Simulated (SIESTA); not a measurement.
# HgSe under changes of volume

One of the cells (24.996 Å³/atom); the others are scaled copies at fixed shape and fractional positions:

```
Hg Se
1.0
     0.00000    2.92385    2.92385
     2.92385    0.00000    2.92385
     2.92385    2.92385    0.00000
Hg Se
1 1
Cartesian
  0.0000 0.0000 0.0000
  2.9238 2.9238 2.9238
```

Measurements of this composition are mostly on another form, of space group No. 216.

```yaml
Program: SIESTA 5.4.2
Functional: PBE
Potentials_or_basis: PseudoDojo 0.4 standard (PBE files)
Basis: DZP (energy shift 0.002 Ry)
Grid_cutoff: 800 Ry
Energy_shift: 0.002 Ry
k_mesh: 8 × 8 × 8
Occupations: fermi-dirac, width 0.05 eV
Spin: no spin polarisation
```

| volume (Å³/atom) | energy over the lowest point (meV/atom) | pressure (GPa) |
| --- | --- | --- |
| 23.035 | ? | ? |
| 23.525 | 4.77 | 2.4 |
| 24.015 | 0.00 | 0.8 |
| 24.996 | 2.66 | -1.5 |
| 25.486 | 8.90 | -2.5 |
| 25.976 | 18.05 | -3.4 |

**Question.** What does the run at 23.035 Å³/atom give?

**Answer.** Energy over the lowest point 14.23 meV/atom; pressure 3.9 GPa.

Worked out: A Birch-Murnaghan fit of order 3 (a polynomial in V^(-2/3)) to the other rows has its minimum at 24.32 Å³/atom with B0 = V·E''(V) = 63 GPa and B' = 5.9. It gives 14.33 meV/atom at 23.035 Å³/atom, against the run's 14.23, and -dE/dV = 4.0 GPa, against 3.9.

Energies are extrapolated to zero smearing.

Caveats: semicore shells carry a single zeta, which can move pressures by several GPa and volumes by a few percent; the basis of atomic orbitals isn't converged, which shifts pressures, moduli and gaps.

Time and hardware: 6 timed runs behind this (PBE single point; inputs of 2 atoms) needed 25 to 30 s of wall time each (median 28 s), on one thread of Arm Neoverse V1. Launch command of the longest: `siesta < HgSe.fdf > HgSe.out 2>&1`. The hosts were shared with other jobs.
